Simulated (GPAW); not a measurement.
Crystal: Si2Ni.

```
Ni Si
1.0
     0.00000    2.70300    2.70300
     2.70300    0.00000    2.70300
     2.70300    2.70300    0.00000
Ni Si
1 2
Direct
  0.00000 0.00000 0.00000
  0.75000 0.75000 0.75000
  0.25000 0.25000 0.25000
```

```yaml
Program: GPAW 26.7.0
Task: relaxation of cell and atoms
Functional: PBEsol
Dispersion: D3
Potentials_or_basis: PAW data sets generated in the run's folder for this functional
Cutoff: 600 eV
Basis: pw
k_mesh: 7 × 7 × 7
Occupations: fermi-dirac, width 0.05 eV
Spin: collinear spin, ferromagnetic start
Starting_moments: "[1.0, 0.0, 0.0] μB"
```

At the start: pressure -3.6 GPa; volume 13.17 Å³/atom.

Problem. Where does the relaxation end?

Solution. Over 3 steps the energy falls by 3.3 meV/atom and the volume is 12.87 Å³/atom (-2.2 %); space group Fm-3m (No. 225, to 0.05 Å); moment 0.00 μB per cell.

The path:
| step | energy change (eV) | largest force (eV/Å) | pressure (GPa) | volume (Å³) |
| --- | --- | --- | --- | --- |
| 1 | 0.0000 | 0.0000 | -3.63 | 39.50 |
| 2 | -0.0035 | 0.0000 | -2.96 | 39.33 |
| 3 | -0.0098 | 0.0000 | 0.10 | 38.62 |

Final structure:
```xyz
3
Lattice="0.0000 2.6828 2.6828 2.6828 0.0000 2.6828 2.6828 2.6828 0.0000" Properties=species:S:1:pos:R:3 pbc="T T T"
Ni    0.0000    0.0000    0.0000
Si    4.0242    4.0242    4.0242
Si    1.3414    1.3414    1.3414
```

Caveat: each step starts from the last one's moments, so a moment once lost doesn't come back; the stock nickel data set gives pressures a few GPa off other programs; the real-space grid changes only in steps as the cell moves; pairwise dispersion overbinds metals, which lowers pressure and volume.

The PBEsol+D3 cell relaxation behind this (3 atoms in its input) needed 2.9 min of wall time on one thread of Arm Neoverse N1. The host was shared with other jobs.
